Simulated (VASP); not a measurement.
# Al2O3 (P-6m2) in VASP: a series of runs

The runs below take Al2O3 through single point, with LDA.

All numbers are computed with VASP 6.6.1; they aren't measurements. Logs are shortened: lines on timing, memory, paths and dates and some standing lists are left out, and cuts for length are marked.

**1. The undisturbed crystal**

Symmetry: P-6m2, No. 187, hexagonal system. The conventional cell has a = 2.884 Å, b = 2.884 Å, c = 9.337 Å, α = 90.00°, β = 90.00°, γ = 120.00°. Al (site symmetry 3m) is surrounded by 3 O at 1.80 Å. Around O (site symmetry 3m) lie 3 Al at 1.80 Å. O (site symmetry -6m2) is surrounded by 6 Al at 2.18 Å.

Measurements of this composition are mostly on another form, of space group No. 167.

**2. Single point, LDA**

The input, INCAR:

```
SYSTEM = Al2O3
PREC = Low
ENCUT = 400
EDIFF = 1E-7
ISMEAR = 0
SIGMA = 0.05
LREAL = .FALSE.
LASPH = .TRUE.
NELM = 100
ALGO = Normal
ISIF = 2
LWAVE = .FALSE.
LCHARG = .FALSE.
ADDGRID = .FALSE.
```

The input, KPOINTS:

```
regular mesh
0
G
  8 8 2
  0 0 0
```

The input, POSCAR:

```
Al2O3
1.0
    2.8843249483      0.0000000000      0.0000000000
   -1.4421624742      2.4978986780      0.0000000000
    0.0000000000      0.0000000000      9.3367544600
Al O
2 3
Direct
    0.0201740000      0.0015410000      0.8459560000
   -0.0106190000      0.0116930000      0.1469690000
    0.3593880000      0.6969930000      0.7784420000
    0.6720950000      0.3356920000      0.0006800000
    0.2965360000      0.6254120000      0.2118800000
```

Potentials or basis: VASP PAW LDA potentials, release 64 (Al, O).

Run with:

```sh
> cat potpaw_LDA.64/Al/POTCAR potpaw_LDA.64/O/POTCAR > POTCAR
> mpirun -np 1 vasp_std > vasp.out
```

OUTCAR:

```text
SYSTEM = Al2O3
   PREC = Low
   ENCUT = 400
   EDIFF = 1E-7
   ISMEAR = 0
   LREAL = .FALSE.
   LASPH = .TRUE.
   NELM = 100
   ISIF = 2

 Found     68 irreducible k-points:

 Following reciprocal coordinates:
            Coordinates               Weight
  0.000000  0.000000  0.000000      1.000000
  0.125000 -0.000000  0.000000      2.000000
  0.000000  0.125000  0.000000      2.000000
 -0.125000  0.125000  0.000000      2.000000
  0.250000 -0.000000  0.000000      2.000000
  0.000000  0.250000  0.000000      2.000000
   k-points           NKPTS =     68   k-points in BZ     NKDIM =     68   number of bands    NBANDS=     16
   number of dos      NEDOS =    301   number of ions     NIONS =      5
   total plane-waves  NPLWV =   9408
   dimension x,y,z NGX =    14 NGY =   14 NGZ =   48
   dimension x,y,z NGXF=    18 NGYF=   18 NGZF=   56
   ions per type =               2   3
   NGX,Y,Z   is equivalent  to a cutoff of   8.07,  8.07,  8.55 a.u.
   NGXF,Y,Z  is equivalent  to a cutoff of  10.37, 10.37,  9.97 a.u.
 SYSTEM =  Al2O3
   PREC   = low       normal or accurate (medium, high low for compatibility)
   ISTART =      0    job   : 0-new  1-cont  2-samecut
   ICHARG =      2    charge: 1-file 2-atom 10-const
   ISPIN  =      1    spin polarized calculation?
   LNONCOLLINEAR =      F non collinear calculations
   LSORBIT =      F    spin-orbit coupling
   LASPH  =      T    aspherical Exc in radial PAW
   ENCUT  =  400.0 eV  29.40 Ry    5.42 a.u.   4.70  4.70 15.23*2*pi/ulx,y,z
   NELM   =    100;   NELMIN=  2; NELMDL= -5     # of ELM steps
   EDIFF  = 0.1E-06   stopping-criterion for ELM
   LREAL  =      F    real-space projection
   EDIFFG = 0.1E-05   stopping-criterion for IOM
   NSW    =      0    number of steps for IOM
   IBRION =     -1    ionic relax: 0-MD 1-quasi-New 2-CG
   NFREE  =      0    steps in history (QN), initial steepest desc. (CG)
   ISIF   =      2    stress and relaxation
   ISYM   =      2    0-nonsym 1-usesym 2-fastsym
   POTIM  = 0.5000    time-step for ionic-motion
   TEBEG  =    0.0;   TEEND  =   0.0 temperature during run
   PSTRESS=    0.0 pullay stress
   NELECT =      24.0000    total number of electrons
   NUPDOWN=      -1.0000    fix difference up-down
   EMIN   =  10.00;   EMAX   =-10.00  energy-range for DOS
   EFERMI =   0.00;   METHOD = LEGACY
   ISMEAR =     0;   SIGMA  =   0.05  broadening in eV -4-tet -1-fermi 0-gaus
   EFERMI_NEDOS =   21; number of points for ismear=-14 and -15
   IALGO  =     38    algorithm
   IMIX   =      4    mixing-type and parameters
     AMIX     =   0.40;   BMIX     =  1.00
     AMIX_MAG =   1.60;   BMIX_MAG =  1.00
  volume/ion in A,a.u.               =      13.45        90.79
  Fermi-wavevector in a.u.,A,eV,Ry     =   1.161111  2.194181 18.343074  1.348178
  Thomas-Fermi vector in A             =   2.297686
   LORBIT       =      0    0 simple, 1 ext, 2 COOP (PROOUT), +10 PAW based schemes
   GGA     = CA    functional components
   LHFCALC =     F    Hartree Fock is set to
   AEXX    =    0.0000 exact exchange contribution
   IVDW    =     0    specifies the selected vdW correction
   LEPSILON=     F    determine dielectric tensor
   LRPA    =     F    only Hartree local field effects (RPA)
 non-spin polarized calculation
 Gauss-broadening in eV      SIGMA  =   0.05
  energy-cutoff  :      400.00
  volume of cell :       67.27
 maximum number of plane-waves:      1243
   NGX =  9   NGY =  9   NGZ = 31

 number of electron      24.0000242 magnetization

 Free energy of the ion-electron system (eV)
  ---------------------------------------------------
  ext. energy  EPLUGINS =         0.00000000
  ---------------------------------------------------
  free energy    TOTEN  =       -39.89489744 eV

  energy without entropy =      -39.89489744  energy(sigma->0) =      -39.89489744

 E-fermi :   1.0328     XC(G=0):  -8.8511

 val. band max:        0.7704108168   @ k =  -0.2500   0.1250   0.0000
 cond. band min:       5.5708885500   @ k =   0.0000   0.0000   0.0000
 fundamental gap:      4.8004777332
 Fermi energy:         1.0328442342

 k-point     1 :       0.0000    0.0000    0.0000
  band No.  band energies     occupation
      1     -17.8478      2.00000
      2     -16.9959      2.00000
      3     -15.3661      2.00000
      4      -4.1601      2.00000
      5      -1.5612      2.00000
      6      -1.2633      2.00000
[... 8 lines left out ...]
     15       8.2728      0.00000
     16       9.6305      0.00000

 k-point     2 :       0.1250   -0.0000    0.0000
  band No.  band energies     occupation
      1     -17.6540      2.00000
      2     -16.8487      2.00000
      3     -15.2980      2.00000
      4      -4.0687      2.00000
      5      -2.0589      2.00000
      6      -1.6957      2.00000
[... 8 lines left out ...]
     15       8.7278      0.00000
     16      10.1677      0.00000

 k-point     3 :       0.0000    0.1250    0.0000
  band No.  band energies     occupation
      1     -17.6548      2.00000
      2     -16.8499      2.00000
      3     -15.2951      2.00000
      4      -4.0629      2.00000
      5      -2.0427      2.00000
      6      -1.6735      2.00000
[... 8 lines left out ...]
     15       8.7313      0.00000
     16      10.1424      0.00000

 k-point     4 :      -0.1250    0.1250    0.0000
  band No.  band energies     occupation
      1     -17.6543      2.00000
      2     -16.8492      2.00000
      3     -15.2964      2.00000
      4      -4.0667      2.00000
      5      -2.0811      2.00000
      6      -1.6985      2.00000
[... 8 lines left out ...]
     15       8.7298      0.00000
     16      10.1591      0.00000

 k-point     5 :       0.2500   -0.0000    0.0000
  band No.  band energies     occupation
      1     -17.1288      2.00000
      2     -16.4670      2.00000
      3     -15.1593      2.00000
      4      -4.2160      2.00000
      5      -3.4013      2.00000
      6      -2.5112      2.00000
[... 8 lines left out ...]
     15       9.5631      0.00000
     16      10.9330      0.00000

 k-point     6 :       0.0000    0.2500    0.0000
  band No.  band energies     occupation
      1     -17.1327      2.00000
      2     -16.4746      2.00000
      3     -15.1435      2.00000
      4      -4.1828      2.00000
      5      -3.4389      2.00000
      6      -2.5291      2.00000
[... 8 lines left out ...]
     15       9.5756      0.00000
     16      10.9203      0.00000

 [... further k-points ...]
[... 5 lines left out ...]
  --------------------------------------------------------------------------------------
  -------------------------------------------------------------------------------------
  Total       -3.5735555     -1.3474087     -2.2042711     -0.2337430      3.3287989     -0.2870076
  in kB      -85.1130540    -32.0918676    -52.5001633     -5.5671674     79.2835714     -6.8357943
  external PRESSURE =     -56.5683617 kB  Pullay stress =       0.0000000 kB

 VOLUME and BASIS-vectors are now :
 -----------------------------------------------------------------------------
  energy-cutoff  :      400.00
  volume of cell :       67.27
      direct lattice vectors                 reciprocal lattice vectors
     2.884324948  0.000000000  0.000000000     0.346701574  0.200168247  0.000000000
    -1.442162474  2.497898678  0.000000000     0.000000000  0.400336494  0.000000000
     0.000000000  0.000000000  9.336754460     0.000000000  0.000000000  0.107103598

 POSITION                                       TOTAL-FORCE (eV/Angst)
 -----------------------------------------------------------------------------------
      0.05597      0.00385      7.89848        -0.473079      1.130127      1.136716
      2.83683      0.02921      1.37221        -0.063244     -3.224218     -1.346422
      0.03141      1.74102      7.26812         0.549419     -1.251482     -0.305154
      1.45442      0.83852      0.00635        -0.133919     -0.092230     -0.760812
     -0.04664      1.56222      1.97827         0.120823      3.437802      1.275673
 -----------------------------------------------------------------------------------
    total drift:                               -0.001887     -0.006241      0.035688

  FREE ENERGIE OF THE ION-ELECTRON SYSTEM (eV)
  ---------------------------------------------------
  free  energy   TOTEN  =       -39.8948974404 eV

  energy  without entropy=      -39.8948974404  energy(sigma->0) =      -39.89489744
```

OSZICAR:

```text
N       E                     dE             d eps       ncg     rms          rms(c)
DAV:   1     0.114403493596E+03    0.11440E+03   -0.11075E+04  2200   0.109E+03
DAV:   2    -0.375524398207E+02   -0.15196E+03   -0.14931E+03  2760   0.270E+02
DAV:   3    -0.447379860856E+02   -0.71855E+01   -0.71752E+01  2992   0.698E+01
DAV:   4    -0.448025120276E+02   -0.64526E-01   -0.64515E-01  2912   0.685E+00
DAV:   5    -0.448034850039E+02   -0.97298E-03   -0.97294E-03  3032   0.762E-01    0.129E+01
DAV:   6    -0.401181040858E+02    0.46854E+01   -0.20490E+01  2736   0.330E+01    0.493E+00
DAV:   7    -0.399941796751E+02    0.12392E+00   -0.42714E-01  2936   0.505E+00    0.247E+00
DAV:   8    -0.399148962548E+02    0.79283E-01   -0.64014E-02  3064   0.263E+00    0.923E-01
DAV:   9    -0.398942159798E+02    0.20680E-01   -0.26681E-02  2992   0.148E+00    0.189E-01
DAV:  10    -0.398936656892E+02    0.55029E-03   -0.39636E-03  3168   0.461E-01    0.132E-01
DAV:  11    -0.398944112459E+02   -0.74556E-03   -0.52839E-03  2648   0.754E-01    0.891E-02
DAV:  12    -0.398947363501E+02   -0.32510E-03   -0.83593E-04  2584   0.223E-01    0.613E-02
DAV:  13    -0.398948902695E+02   -0.15392E-03   -0.59666E-04  2704   0.212E-01    0.331E-02
DAV:  14    -0.398948931178E+02   -0.28484E-05   -0.12133E-04  2912   0.115E-01    0.718E-03
DAV:  15    -0.398948963232E+02   -0.32054E-05   -0.13666E-05  2944   0.309E-02    0.361E-03
DAV:  16    -0.398948974488E+02   -0.11255E-05   -0.17492E-06  2776   0.121E-02    0.171E-03
DAV:  17    -0.398948974404E+02    0.83580E-08   -0.41360E-07  3032   0.546E-03
   1 F= -.39894897E+02 E0= -.39894897E+02  d E =-.502703E-15
```

stdout:

```text
POSCAR found type information on POSCAR AlO
 POSCAR found :  2 types and       5 ions
 scaLAPACK will be used
 LDA part: xc-table for (Slater(with rela. corr.)+CA(PZ))
 , standard interpolation
 POSCAR, INCAR and KPOINTS ok, starting setup
 FFT: planning ... GRIDC
 FFT: planning ... GRID_SOFT
 FFT: planning ... GRID
 WAVECAR not read
 entering main loop
```

Run time: 20 s. Hardware: 1 thread of Intel Xeon Platinum 8488C (Sapphire Rapids), shared host; peak memory 0.14 GiB.

The run converged, but some of its settings lie outside the range that counts as converged, so its numbers aren't taken as properties of the crystal.

Results:

```yaml
Free_energy: -39.8949 eV
Largest_force: 3.669 eV/Å
Band_gap_on_the_k_mesh: 4.80 eV, indirect (least direct gap 5.10 eV)
```

Caveat: the cutoff is under 1.25 times the usual one of these potentials, so pressure, stress and relaxed cells hold a basis-set (Pulay) error.

**3. Single point, LDA**

Edit INCAR of step 2 so:

```diff
@@ -1,3 +1,3 @@
 SYSTEM = Al2O3
-PREC = Low
+PREC = Accurate
 ENCUT = 400
@@ -6,3 +6,3 @@
 SIGMA = 0.05
-LREAL = .FALSE.
+LREAL = Auto
 LASPH = .TRUE.
```

KPOINTS is that of step 2.

POSCAR is that of step 2.

Potentials or basis: VASP PAW LDA potentials, release 64 (Al, O).

Run with:

```sh
> cat potpaw_LDA.64/Al/POTCAR potpaw_LDA.64/O/POTCAR > POTCAR
> mpirun -np 1 vasp_std > vasp.out
```

Wall time 74 s (1 thread of Intel Xeon Platinum 8488C (Sapphire Rapids), shared host); peak memory 0.15 GiB.

The run converged, but some of its settings lie outside the range that counts as converged, so its numbers aren't taken as properties of the crystal.

Results:

```yaml
Free_energy: -39.8852 eV
Largest_force: 3.670 eV/Å
Band_gap_on_the_k_mesh: 4.80 eV, indirect (least direct gap 5.10 eV)
```

Caveat: the cutoff is under 1.25 times the usual one of these potentials, so pressure, stress and relaxed cells hold a basis-set (Pulay) error.

**4. Single point, LDA**

Edit INCAR of step 3 so:

```diff
@@ -3,6 +3,6 @@
 ENCUT = 400
-EDIFF = 1E-7
+EDIFF = 0.001
 ISMEAR = 0
 SIGMA = 0.05
-LREAL = Auto
+LREAL = .FALSE.
 LASPH = .TRUE.
```

KPOINTS is that of step 3.

POSCAR is that of step 3.

Run with:

```sh
> cat potpaw_LDA.64/Al/POTCAR potpaw_LDA.64/O/POTCAR > POTCAR
> mpirun -np 1 vasp_std > vasp.out
```

It took 25 s on 1 thread of Intel Xeon Platinum 8488C (Sapphire Rapids), shared host; peak memory 0.16 GiB.

The run converged, but some of its settings lie outside the range that counts as converged, so its numbers aren't taken as properties of the crystal.

Results:

| Quantity | Value |
| --- | --- |
| Free energy | -39.8824 eV |
| Largest force | 3.651 eV/Å |
| Band gap on the k mesh | 4.78 eV, indirect (least direct gap 5.08 eV) |

Caveat: the cutoff is under 1.25 times the usual one of these potentials, so pressure, stress and relaxed cells hold a basis-set (Pulay) error.

**5. Single point, LDA**

Edit INCAR of step 4 so:

```diff
@@ -3,3 +3,3 @@
 ENCUT = 400
-EDIFF = 0.001
+EDIFF = 1E-5
 ISMEAR = 0
```

KPOINTS is that of step 4.

POSCAR is that of step 4.

Run with:

```sh
> cat potpaw_LDA.64/Al/POTCAR potpaw_LDA.64/O/POTCAR > POTCAR
> mpirun -np 1 vasp_std > vasp.out
```

It took 42 s on 1 thread of Intel Xeon Platinum 8488C (Sapphire Rapids), shared host; peak memory 0.16 GiB.

These settings aren't checked as converged: the numbers below hold their error.

Results:

```yaml
Free_energy: -39.8836 eV
Largest_force: 3.670 eV/Å
Band_gap_on_the_k_mesh: 4.80 eV, indirect (least direct gap 5.10 eV)
```

Caveat: the cutoff is under 1.25 times the usual one of these potentials, so pressure, stress and relaxed cells hold a basis-set (Pulay) error.

**6. Single point, LDA**

Edit INCAR of step 5 so:

```diff
@@ -3,3 +3,3 @@
 ENCUT = 400
-EDIFF = 1E-5
+EDIFF = 1E-7
 ISMEAR = 0
@@ -13,2 +13,2 @@
 LCHARG = .FALSE.
-ADDGRID = .FALSE.
+ADDGRID = .TRUE.
```

KPOINTS is that of step 5.

POSCAR is that of step 5.

Potentials or basis: VASP PAW LDA potentials, release 64 (Al, O).

Run with:

```sh
> cat potpaw_LDA.64/Al/POTCAR potpaw_LDA.64/O/POTCAR > POTCAR
> mpirun -np 1 vasp_std > vasp.out
```

Run time: 49 s. Hardware: 1 thread of Intel Xeon Platinum 8488C (Sapphire Rapids), shared host; peak memory 0.22 GiB.

These settings aren't checked as converged: the numbers below hold their error.

Results:

```
Free energy            : -39.8836 eV
Largest force          : 3.670 eV/Å
Band gap on the k mesh : 4.80 eV, indirect (least direct gap 5.10 eV)
```

Caveat: the cutoff is under 1.25 times the usual one of these potentials, so pressure, stress and relaxed cells hold a basis-set (Pulay) error.

**7. The reference run**

An earlier run on the cell as given: functional PBE; potentials or basis VASP PAW PBE potentials, release 64 (Al, O); cutoff 520 eV; k mesh 11 × 11 × 3; occupations fermi-dirac, width 0.05 eV; no spin polarisation.

- Pressure: 0.1 GPa
- Largest force: 0.012 eV/Å
- Band gap on the k mesh: 4.77 eV, indirect (least direct gap 5.01 eV)
